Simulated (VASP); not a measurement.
# TiS (P-6m2) in VASP: a series of runs

One crystal, TiS, is run at these levels: SCAN+D3+U, LDA; tasks: electron localisation function, single point.

Program: VASP 6.6.1. These are calculated values, not measurements. Logs are shortened: lines on timing, memory, paths and dates and some standing lists are left out, and cuts for length are marked.

### 1 The structure

The structure is hexagonal, space group P-6m2 (No. 187). Conventional cell: a = 3.267 Å, b = 3.267 Å, c = 3.217 Å, α = 90.00°, β = 90.00°, γ = 120.00°. Ti (site symmetry -6m2) has 6 S at 2.48 Å as nearest neighbours. S (site symmetry -6m2) has 6 Ti at 2.48 Å as nearest neighbours.

The cell comes from a database or a generator and needn't be the stable form of this composition.

### 2 Electron localisation function, SCAN+D3+U

Contents of INCAR:

```
PREC     = Accurate       # precision mode
ENCUT    = 520            # plane-wave cutoff, eV
EDIFF    = 1E-7           # SCF threshold, eV
ISMEAR   = -1             # smearing method
SIGMA    = 0.02           # smearing width, eV
LREAL    = F              # projectors in reciprocal space
LASPH    = T              # aspherical terms in the spheres
NELM     = 80             # most SCF steps
ALGO     = Normal         # electronic algorithm
ISIF     = 2              # what is computed and relaxed
LWAVE    = F              # write WAVECAR
LCHARG   = T              # write CHGCAR
LMAXMIX  = 4              # l up to which the mixer works
LDAU     = T              # DFT+U
LDAUTYPE = 1            
LDAUL    = 2 -1           # shell
LDAUU    = 1 0            # U, eV
LDAUJ    = 1 0          
LDAUPRINT= 1            
METAGGA  = SCAN           # meta-GGA
LMIXTAU  = T            
IVDW     = 11             # dispersion correction
LELF     = T              # ELF
NELECT   = 17.0         
ISYM     = 1
```

Contents of KPOINTS:

```
Automatic mesh
0
Gamma
  9 9 8
```

Contents of POSCAR:

```
TiS
1.0
    3.2671707815      0.0000000000      0.0000000000
   -1.6335853908      2.8294528953      0.0000000000
    0.0000000000      0.0000000000      3.2170621100
Ti S
1 1
Direct
    0.6666666667      0.3333333333      0.0000000000
    0.0000000000      0.0000000000      0.5000000000
```

Potentials or basis: VASP PAW PBE potentials, release 64 (Ti_sv, S).

On the command line:

```
> cat potpaw_PBE.64/Ti_sv/POTCAR potpaw_PBE.64/S/POTCAR > POTCAR
> mpirun -np 1 vasp_std > vasp.out
```

OUTCAR:

```text
PREC = Accurate
   ENCUT = 520
   EDIFF = 1E-7
   ISMEAR = -1
   LREAL = F
   LASPH = T
   NELM = 80
   ISIF = 2
   METAGGA = SCAN
   IVDW = 11
   NELECT = 17.0
   ISYM = 1
 IVDW          = 11

 ion  position               nearest neighbor table
   1  0.667  0.333  0.000-   2 2.48   2 2.48   2 2.48   2 2.48   2 2.48   2 2.48
   2  0.000  0.000  0.500-   1 2.48   1 2.48   1 2.48   1 2.48   1 2.48   1 2.48

  LATTYP: Found a hexagonal cell.
 ALAT       =     3.2671707815
 C/A-ratio  =     0.9846629776

  Lattice vectors:

 A1 = (   3.2671707815,   0.0000000000,   0.0000000000)
 A2 = (  -1.6335853908,   2.8294528953,   0.0000000000)
 A3 = (   0.0000000000,   0.0000000000,   3.2170621100)

Analysis of symmetry for initial positions (statically):
=====================================================================
 Subroutine PRICEL returns:
 Original cell was already a primitive cell.

 Routine SETGRP: Setting up the symmetry group for a
 hexagonal supercell.

 Subroutine GETGRP returns: Found 12 space group operations
 (whereof 12 operations were pure point group operations)
 out of a pool of 24 trial point group operations.

The static configuration has the point symmetry D_3h.

Analysis of symmetry for dynamics (positions and initial velocities):
=====================================================================
 Subroutine PRICEL returns:
 Original cell was already a primitive cell.

 Routine SETGRP: Setting up the symmetry group for a
 hexagonal supercell.

 Subroutine GETGRP returns: Found 12 space group operations
 (whereof 12 operations were pure point group operations)
 out of a pool of 24 trial point group operations.

The dynamic configuration has the point symmetry D_3h.

 Subroutine INISYM returns: Found 12 space group operations
 (whereof 12 operations are pure point group operations),
 and found     1 'primitive' translations

----------------------------------------------------------------------------------------

                                     Primitive cell

  volume of cell :      29.7395

  direct lattice vectors                    reciprocal lattice vectors
     3.267170781  0.000000000  0.000000000     0.306075215  0.176712608  0.000000000
    -1.633585391  2.829452895  0.000000000     0.000000000  0.353425216  0.000000000
     0.000000000  0.000000000  3.217062110     0.000000000  0.000000000  0.310842615

  length of vectors
     3.267170781  3.267170782  3.217062110     0.353425216  0.353425216  0.310842615

  position of ions in fractional coordinates (direct lattice)
     0.666666667  0.333333333  0.000000000
     0.000000000  0.000000000  0.500000000

  ion indices of the primitive-cell ions
   primitive index   ion index
                 1           1
                 2           2

----------------------------------------------------------------------------------------

 KPOINTS: Automatic mesh

Automatic generation of k-mesh.
 Grid dimensions read from file:
 generate k-points for:    9    9    8

 Generating k-lattice:

  Cartesian coordinates                     Fractional coordinates (reciprocal lattice)
     0.034008357  0.019634734  0.000000000     0.111111111 -0.000000000  0.000000000
     0.000000000  0.039269468  0.000000000     0.000000000  0.111111111  0.000000000
     0.000000000  0.000000000  0.038855327     0.000000000  0.000000000  0.125000000

  Length of vectors
     0.039269468  0.039269468  0.038855327

[... 48 lines left out ...]
   LNONCOLLINEAR =      F non collinear calculations
   LSORBIT =      F    spin-orbit coupling
   LASPH  =      T    aspherical Exc in radial PAW
   ENCUT  =  520.0 eV  38.22 Ry    6.18 a.u.   6.07  6.07  5.98*2*pi/ulx,y,z
   NELM   =     80;   NELMIN=  2; NELMDL= -5     # of ELM steps
   EDIFF  = 0.1E-06   stopping-criterion for ELM
   LREAL  =      F    real-space projection
   EDIFFG = 0.1E-05   stopping-criterion for IOM
   NSW    =      0    number of steps for IOM
   IBRION =     -1    ionic relax: 0-MD 1-quasi-New 2-CG
   NFREE  =      0    steps in history (QN), initial steepest desc. (CG)
   ISIF   =      2    stress and relaxation
   ISYM   =      1    0-nonsym 1-usesym 2-fastsym
   POTIM  = 0.5000    time-step for ionic-motion
   TEBEG  =    0.0;   TEEND  =   0.0 temperature during run
   PSTRESS=    0.0 pullay stress
   NELECT =      17.0000    total number of electrons
   NUPDOWN=      -1.0000    fix difference up-down
   EMIN   =  10.00;   EMAX   =-10.00  energy-range for DOS
   EFERMI =   0.00;   METHOD = LEGACY
   ISMEAR =    -1;   SIGMA  =   0.02  broadening in eV -4-tet -1-fermi 0-gaus
   EFERMI_NEDOS =   21; number of points for ismear=-14 and -15
   IALGO  =     38    algorithm
   IMIX   =      4    mixing-type and parameters
     AMIX     =   0.40;   BMIX     =  1.00
     AMIX_MAG =   1.60;   BMIX_MAG =  1.00
  volume/ion in A,a.u.               =      14.87       100.35
  Fermi-wavevector in a.u.,A,eV,Ry     =   1.358668  2.567509 25.116051  1.845978
  Thomas-Fermi vector in A             =   2.485481
   LORBIT       =      0    0 simple, 1 ext, 2 COOP (PROOUT), +10 PAW based schemes
 LDA+U is selected, type is set to LDAUTYPE =  1
   angular momentum for each species LDAUL =     2   -1
   U (eV)           for each species LDAUU =   1.0  0.0
   J (eV)           for each species LDAUJ =   1.0  0.0
   METAGGA = SCAN    functional components
   LHFCALC =     F    Hartree Fock is set to
   AEXX    =    0.0000 exact exchange contribution
   IVDW    =    11    specifies the selected vdW correction
   LEPSILON=     F    determine dielectric tensor
   LRPA    =     F    only Hartree local field effects (RPA)
 non-spin polarized calculation
  energy-cutoff  :      520.00
  volume of cell :       29.74
 maximum number of plane-waves:       822
   NGX = 13   NGY = 13   NGZ = 11

atom =   1  type =  1  l = 2

 onsite density matrix

spin component  1

  0.1521  0.0000  0.0000 -0.0000  0.0000
  0.0000  0.1626  0.0000 -0.0000  0.0000
  0.0000  0.0000  0.1862  0.0000  0.0000
 -0.0000 -0.0000  0.0000  0.1626  0.0000
  0.0000  0.0000  0.0000  0.0000  0.1521

spin component  2

  0.1521  0.0000  0.0000 -0.0000  0.0000
  0.0000  0.1626  0.0000 -0.0000  0.0000
  0.0000  0.0000  0.1862  0.0000  0.0000
 -0.0000 -0.0000  0.0000  0.1626  0.0000
  0.0000  0.0000  0.0000  0.0000  0.1521

 occupancies and eigenvectors

  o =  0.1521  v =  0.0368  0.0000  0.0000 -0.0000 -0.9993  0.0000  0.0000  0.0000  0.0000  0.0000      0.0000  0.0000  0.0000  0.0000  0.0000  0.0000  0.0000  0.0000  0.0000  0.0000
  o =  0.1521  v =  0.0000  0.0000  0.0000  0.0000  0.0000  0.0368  0.0000  0.0000 -0.0000 -0.9993      0.0000  0.0000  0.0000  0.0000  0.0000  0.0000  0.0000  0.0000  0.0000  0.0000
  o =  0.1521  v =  0.0000  0.0000  0.0000  0.0000  0.0000  0.9993 -0.0000 -0.0000  0.0000  0.0368      0.0000  0.0000  0.0000  0.0000  0.0000  0.0000  0.0000  0.0000  0.0000  0.0000
  o =  0.1521  v =  0.9993 -0.0000 -0.0000  0.0000  0.0368  0.0000  0.0000  0.0000  0.0000  0.0000      0.0000  0.0000  0.0000  0.0000  0.0000  0.0000  0.0000  0.0000  0.0000  0.0000
  o =  0.1626  v =  0.0000  0.5696 -0.0000  0.8219  0.0000  0.0000  0.0000  0.0000  0.0000  0.0000      0.0000  0.0000  0.0000  0.0000  0.0000  0.0000  0.0000  0.0000  0.0000  0.0000
  o =  0.1626  v =  0.0000  0.0000  0.0000  0.0000  0.0000  0.0000  0.5696 -0.0000  0.8219  0.0000      0.0000  0.0000  0.0000  0.0000  0.0000  0.0000  0.0000  0.0000  0.0000  0.0000
  o =  0.1626  v = -0.0000 -0.8219  0.0000  0.5696 -0.0000  0.0000  0.0000  0.0000  0.0000  0.0000      0.0000  0.0000  0.0000  0.0000  0.0000  0.0000  0.0000  0.0000  0.0000  0.0000
  o =  0.1626  v =  0.0000  0.0000  0.0000  0.0000  0.0000 -0.0000 -0.8219  0.0000  0.5696 -0.0000      0.0000  0.0000  0.0000  0.0000  0.0000  0.0000  0.0000  0.0000  0.0000  0.0000
  o =  0.1862  v =  0.0000  0.0000  0.0000  0.0000  0.0000 -0.0000 -0.0000 -1.0000 -0.0000 -0.0000      0.0000  0.0000  0.0000  0.0000  0.0000  0.0000  0.0000  0.0000  0.0000  0.0000
  o =  0.1862  v = -0.0000 -0.0000 -1.0000 -0.0000 -0.0000  0.0000  0.0000  0.0000  0.0000  0.0000      0.0000  0.0000  0.0000  0.0000  0.0000  0.0000  0.0000  0.0000  0.0000  0.0000

 number of electron      16.9999996 magnetization

 Free energy of the ion-electron system (eV)
  ---------------------------------------------------
  ext. energy  EPLUGINS =         0.00000000
  ---------------------------------------------------
  free energy    TOTEN  =       -38.25599575 eV

  energy without entropy =      -38.25155024  energy(sigma->0) =      -38.25377299

 E-fermi :   9.0342     XC(G=0): -11.9703

 val. band max:        9.0240174618   @ k =   0.2222   0.1111   0.2500
 cond. band min:       9.0352295123   @ k =   0.3333   0.1111   0.2500
 fundamental gap:      0.0112120506
 Fermi energy:         9.0342351675

 k-point     1 :       0.0000    0.0000    0.0000
  band No.  band energies     occupation
      1     -50.9118      2.00000
      2     -25.9614      2.00000
      3     -25.9613      2.00000
      4     -25.8799      2.00000
      5      -6.1355      2.00000
      6       6.7076      2.00000
      7       6.7076      2.00000
      8       7.3030      2.00000
      9       7.7847      2.00000
     10      10.8069      0.00000
     11      10.8070      0.00000
     12      12.3201      0.00000
[... 331 lines left out ...]
 k-point    24 :       0.3333    0.3333    0.1250
  band No.  band energies     occupation
      1     -50.8880      2.00000
      2     -26.0956      2.00000
      3     -26.0696      2.00000
      4     -25.8716      2.00000
      5      -4.1734      2.00000
      6       3.8144      2.00000
      7       4.1812      2.00000
      8       5.6679      2.00000
      9       9.4815      0.00000
     10      10.5952      0.00000
     11      10.9382      0.00000
     12      11.0259      0.00000

 [... further k-points ...]

------------------------ aborting loop because EDIFF is reached ----------------------------------------

 Edisp (eV)   -0.22605

 E6    (eV) :    -0.2261

 E8    (eV) :     0.0000

  FORCE on cell =-STRESS in cart. coord.  units (eV):
  Direction    XX          YY          ZZ          XY          YZ          ZX
  --------------------------------------------------------------------------------------
  -------------------------------------------------------------------------------------
  Total     -11.72089   -11.72089   -13.48733     0.00000     0.00000     0.00000
  in kB    -631.44769  -631.44769  -726.61230     0.00000     0.00000     0.00000
  external pressure =     -663.17 kB  Pullay stress =        0.00 kB

 VOLUME and BASIS-vectors are now :
 -----------------------------------------------------------------------------
  energy-cutoff  :      520.00
  volume of cell :       29.74
      direct lattice vectors                 reciprocal lattice vectors
     3.267170781  0.000000000  0.000000000     0.306075215  0.176712608  0.000000000
    -1.633585391  2.829452895  0.000000000     0.000000000  0.353425216  0.000000000
     0.000000000  0.000000000  3.217062110     0.000000000  0.000000000  0.310842615

 POSITION                                       TOTAL-FORCE (eV/Angst)
 -----------------------------------------------------------------------------------
      1.63359      0.94315      0.00000        -0.000000      0.000000      0.000000
      0.00000      0.00000      1.60853         0.000000      0.000000      0.000000
 -----------------------------------------------------------------------------------
    total drift:                               -0.000006      0.000004      0.000000

  FREE ENERGIE OF THE ION-ELECTRON SYSTEM (eV)
  ---------------------------------------------------
  free  energy   TOTEN  =       -38.4820465798 eV

  energy  without entropy=      -38.4776010669  energy(sigma->0) =      -38.47982382
```

Run time: 31 s. Hardware: 1 thread of Intel Xeon 6975P-C (Granite Rapids), shared host; peak memory 0.16 GiB.

These settings aren't checked as converged (typed here: ISYM = 1; NELECT = 17): the numbers below hold their error.

What came out:

```
Free energy                : -38.4820 eV
Band gap on the k mesh     : none (metal or under the smearing width)
Dispersion energy per atom : -0.113 eV
```

Caveat: the cell is charged against a uniform background, so pressure and absolute levels hang on convention; the pressure on the cell as given is tens of GPa; the PAW data sets were made with another functional, which shifts forces and pressure a little; U without spin polarisation on a metal has little footing; pairwise dispersion overbinds metals, which lowers pressure and volume.

### 3 Single point, LDA

Contents of INCAR:

```
SYSTEM = TiS
ALGO = Normal ; EDIFF = 1E-6
ENCUT = 520 ; GGA = CA
ISIF = 2 ; ISMEAR = 0
LASPH = .True. ; LCHARG = .True.
LELF = .True. ; LREAL = .False.
LVHAR = .True. ; LWAVE = .False.
NELM = 100 ; PREC = Accurate
SIGMA = 0.1
```

Contents of KPOINTS:

```
k-points
0
Gamma
  9 9 8
  0 0 0
```

POSCAR is that of step 2.

Potentials or basis: VASP PAW LDA potentials, release 64 (Ti_sv, S).

On the command line:

```
> cat potpaw_LDA.64/Ti_sv/POTCAR potpaw_LDA.64/S/POTCAR > POTCAR
> mpirun -np 1 vasp_std > vasp.out
```

Run time: 13 s. Hardware: 1 thread of Intel Xeon Platinum 8259CL at 2.50GHz (Skylake/Cascade Lake), shared host; peak memory 0.14 GiB.

The run converged. Its results:

```yaml
Free_energy: -16.5822 eV
Pressure: -9.0 GPa
Band_gap_on_the_k_mesh: none (metal or under the smearing width)
```

Stress tensor (GPa, compression positive):
```
 -8.40   0.00   0.00
  0.00  -8.40   0.00
  0.00   0.00 -10.13
```

Levels at points of the mesh, in eV from the Fermi level:
```
           k point  band 6  band 7  band 8  band 9  band 10  band 11  band 12  band 13
(0.00, 0.00, 0.00)   -3.10   -3.10   -2.66   -2.12     1.27     1.27     2.64     2.64
(0.00, 0.00, 0.50)   -7.83   -2.57   -2.57   -0.05    -0.05     1.71     1.86     1.86
```

### 4 The reference run

An earlier run on the cell as given: functional PBE; potentials or basis VASP PAW PBE potentials, release 64 (Ti_sv, S); cutoff 520 eV; k mesh 9 × 9 × 8; occupations fermi-dirac, width 0.05 eV; no spin polarisation.

* Pressure: 0.3 GPa
* Band gap on the k mesh: none (metal or under the smearing width)
